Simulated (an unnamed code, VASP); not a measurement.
# BN (Qingsongite) in two plane-wave programs, part 2 of 2

Wanted: the spread between two codes on one cell, functional and k mesh. The cell is taken from a series of runs on this material, whose earlier steps may have relaxed, scaled, displaced or heated it; both programs get it as it stands.

VASP 6.6.1 and the unnamed code.

So far. Step 5 (VASP: single point, PBE, pair 2): The run ends at a pressure of 11.38 GPa.

**6. The unnamed code: single point, PBE, pair 2**

Level of this step: the unnamed code beside VASP: Kohn-Sham DFT, plane waves, PBE (unnamed code).

The same cell, functional and mesh now go to the unnamed code, which takes its cutoff from its data sets.

The cell is taken from a series of runs on this material, whose earlier steps may have relaxed, scaled, displaced or heated it; both programs get it as it stands.

The input, input.yaml:

```yaml
crystal:
  lattice:
    - [0.0, 1.795368762, 1.795368762]
    - [1.795368762, 0.0, 1.795368762]
    - [1.795368762, 1.795368762, 0.0]
  atoms:
    - { symbol: "N", position: [0.75, 0.75, 0.75] }
    - { symbol: B, position: [0.0, 0.0, 0.0] }
kpoints:
  mp_grid: { grid: [11, 11, 11] }
scf:
  occupations: { method: fixed }
hamiltonian:
  xc: pbe
  pseudopotentials: { kind: paw }
output:
  optics:
    e_range: [0, 14]
    de: 0.05
    sigma: 0.1
    nscf_kmesh: { grid: [12, 12, 12] }
    bands: { spectra_wanted_up_to: 14 }
```

The run is started by

```sh
dft run input.yaml --threads 4 --pin off --max-ram 8192MiB --backend cpu --events-out ev --progress --plain --runs-dir out
```

Numbers of over 12 decimals in the logs are rounded to 6 here.

Log:

```text
[...]
Crystal: 2 atoms, lattice volume = 11.574 Å³
Basis set: ecut = 420 eV, 259 PW (Γ)
Bands: 8, of which v1, the nominal top of the filled ones, is band 4 counted from 1 (3 counted from 0)
Symmetry: 24 space group operations
[...]
k-points: 56 of 1331 (time reversal used)
[...]
SCF iter   1: F=—  HF=-542.264512 eV  |F-HF|=—  |Δ(HF+E_count)|=         —  Δρ=1.51e-3  dr2=9.49e-5  ethr=1.77e-3  ⟨swp⟩=3.8  Hψ=2563  notcnv=0  defer=85
[...]
SCF iter   7: F=-542.264774 eV  HF=-542.264774 eV  |F-HF|=4.55e-13  |Δ(HF+E_count)|=  3.41e-13  Δρ=2.04e-7  dr2=1.75e-12  ethr=1.00e-12  ⟨swp⟩=2.9  Hψ=1500  notcnv=0
SCF 1 converged in 7 iterations: F = -542.264774 eV  dr2 = 1.75e-12
[...]
NSCF: frozen V_eff on 72 k-points
[...]
SCF converged after 7 iterations
Free energy (F): -542.264774 eV
[...]
Internal energy: -542.264774 eV  (E = F + TS)
E sigma→0 (E₀):  -542.264774 eV
Fermi energy:    11.507407 eV
[...]
--- Band table (eV; the first three rows and the last of 56) ---
[...]
```

The job ended after 12 s (4 threads of Intel Xeon at 2.50GHz (Skylake/Cascade Lake), shared host; peak memory 0.46 GiB).

**7. Comparison**

Compared:

| quantity | unnamed code | VASP | difference |
| --- | --- | --- | --- |
| gap on the k mesh (eV) | 4.600 | 4.587 | +0.013 |

A gap on the mesh is an upper bound, since the band edges may lie between its points.

**8. VASP: single point, PBE, pair 3**

A single point takes one fixed geometry, so differences don't come from the geometry; what else differs is listed under the comparison. The cell compared in this pair holds 12.05 Å³, against 11.57 Å³ for the pair before.

The input, INCAR:

```
SYSTEM = BN
PREC = Accurate
ENCUT = 520
EDIFF = 1E-06
NELM = 120
ISMEAR = 0
SIGMA = 0.01
LREAL = .FALSE.
ALGO = Normal
GGA = PE
NBANDS = 10
LORBIT = 11
LWAVE = .FALSE.
LCHARG = .FALSE.
ISIF = 2
LASPH = .TRUE.
GGA_COMPAT = .FALSE.
EFERMI = MIDGAP
```

The input, POSCAR:

```
BN
1.0
    0.0000000000      1.8194705475      1.8194705475
    1.8194705475      0.0000000000      1.8194705475
    1.8194705475      1.8194705475      0.0000000000
N B
1 1
Direct
    0.7500000000      0.7500000000      0.7500000000
    0.0000000000      0.0000000000      0.0000000000
```

The input, KPOINTS:

```
Automatic mesh
0
Gamma
11 11 11
0 0 0
```

The projector-augmented-wave data sets are N and B (PBE family, release 64).

The run is started by

```sh
mpirun -np 1 vasp_std
```

Log:

```text
[... set-up lines as in an earlier step ...]
 entering main loop
       N       E                     dE             d eps       ncg     rms          rms(c)
DAV:   1     0.926846251678E+01    0.92685E+01   -0.49693E+03  1136   0.799E+02
DAV:   2    -0.179151027124E+02   -0.27184E+02   -0.26427E+02  1458   0.168E+02
DAV:   3    -0.183838868525E+02   -0.46878E+00   -0.46799E+00  1326   0.192E+01
DAV:   4    -0.183845230349E+02   -0.63618E-03   -0.63616E-03  1220   0.743E-01
[...]
DAV:  10    -0.174495173975E+02   -0.84409E-04   -0.12254E-04  1220   0.101E-01    0.146E-02
DAV:  11    -0.174495227949E+02   -0.53974E-05   -0.10740E-05  1316   0.278E-02    0.105E-02
DAV:  12    -0.174495227552E+02    0.39713E-07   -0.19613E-06   704   0.102E-02
   1 F= -.17449523E+02 E0= -.17449523E+02  d E =0.000000E+00
```

Parts of OUTCAR (step 8):

```text
  Total       -0.3061019     -0.3061019     -0.3061019      0.0000000      0.0000000      0.0000000
  in kB      -40.7109705    -40.7109705    -40.7109705      0.0000000      0.0000000      0.0000000
  external PRESSURE =     -40.7109705 kB  Pullay stress =       0.0000000 kB

 POSITION                                       TOTAL-FORCE (eV/Angst)
 -----------------------------------------------------------------------------------
      2.72921      2.72921      2.72921         0.000000      0.000000     -0.000000
      0.00000      0.00000      0.00000        -0.000000     -0.000000      0.000000
 -----------------------------------------------------------------------------------
    total drift:                               -0.000000     -0.000000     -0.000000

  FREE ENERGIE OF THE ION-ELECTRON SYSTEM (eV)
  ---------------------------------------------------
  free  energy   TOTEN  =       -17.4495227552 eV

  energy  without entropy=      -17.4495227552  energy(sigma->0) =      -17.44952276

[... 1 part as in an earlier step ...]

[... 2 further parts left out ...]
[key lines of the parts left out:]
E-fermi :   9.4308
```

The run ends at a pressure of -4.07 GPa.

**9. The unnamed code: single point, PBE, pair 3**

The same cell, functional and mesh now go to the unnamed code, which takes its cutoff from its data sets.

The cell is taken from a series of runs on this material, whose earlier steps may have relaxed, scaled, displaced or heated it; both programs get it as it stands.

input.yaml, the sections that differ from step 6:

```yaml
crystal:
  lattice:
    - [0.0, 1.8194705475, 1.8194705475]
    - [1.8194705475, 0.0, 1.8194705475]
    - [1.8194705475, 1.8194705475, 0.0]
  atoms:
    - { symbol: "N", position: [0.75, 0.75, 0.75] }
    - { symbol: B, position: [0.0, 0.0, 0.0] }
# kpoints, scf, hamiltonian, output: as in step 6
```

The run is started by

```sh
dft run input.yaml --threads 4 --pin off --max-ram 8192MiB --backend cpu --events-out ev --progress --plain --runs-dir out
```

Log:

```text
[...]
Crystal: 2 atoms, lattice volume = 12.047 Å³
Basis set: ecut = 420 eV, 259 PW (Γ)
Bands: 8, of which v1, the nominal top of the filled ones, is band 4 counted from 1 (3 counted from 0)
Symmetry: 24 space group operations
[...]
k-points: 56 of 1331 (time reversal used)
[...]
SCF iter   1: F=—  HF=-542.273791 eV  |F-HF|=—  |Δ(HF+E_count)|=         —  Δρ=1.70e-3  dr2=2.00e-4  ethr=1.77e-3  ⟨swp⟩=3.8  Hψ=2553  notcnv=0  defer=89
[...]
SCF iter   7: F=-542.273897 eV  HF=-542.273897 eV  |F-HF|=1.14e-13  |Δ(HF+E_count)|=  1.56e-10  Δρ=6.29e-8  dr2=2.49e-13  ethr=1.00e-12  ⟨swp⟩=3.9  Hψ=1686  notcnv=0
SCF 1 converged in 7 iterations: F = -542.273897 eV  dr2 = 2.49e-13
[...]
SCF converged after 7 iterations
Free energy (F): -542.273897 eV
[...]
Internal energy: -542.273897 eV  (E = F + TS)
E sigma→0 (E₀):  -542.273897 eV
Fermi energy:    10.863683 eV
[...]
--- Band table (eV; the first three rows and the last of 56) ---
[...]
```

It took 9.6 s on 4 threads of Intel Xeon at 2.50GHz (Skylake/Cascade Lake), shared host; peak memory 0.46 GiB.

**10. Side by side**

Both answers:

| quantity | unnamed code | VASP | difference |
| --- | --- | --- | --- |
| gap on the k mesh (eV) | 4.551 | 4.540 | +0.011 |

A gap on the mesh is an upper bound, since the band edges may lie between its points.

**11. Summary of results**

```yaml
difference_in_gap_on_the_k_mesh_single_point_pbe_pair_1: 0.011 eV
difference_in_gap_on_the_k_mesh_single_point_pbe_pair_2: 0.013 eV
difference_in_gap_on_the_k_mesh_single_point_pbe_pair_3: 0.011 eV
```

What this shows: The difference in gap on the k mesh is 0.013 eV (single point, PBE, pair 2), within the 0.08 eV picked in this series as the mark of a large difference. 5 further pairs of this series are not shown here. How closely two codes agree says nothing of how well the functional describes the real material.

[Lines on the potential files, build, host, timing and source positions are cut from VASP's logs without a mark.]

[Logs are printed without paths, hosts, clocks, repeated set-up lines and the standing remarks that a program may print on its own settings, such as how far it seeks lower states.]

[Hosts, paths, dates, database ids (printed as entryN), source tags and the programs' standing remarks are cut or masked in the printed files.]

[VASP runs that did not converge can be left out without a line of their own.]
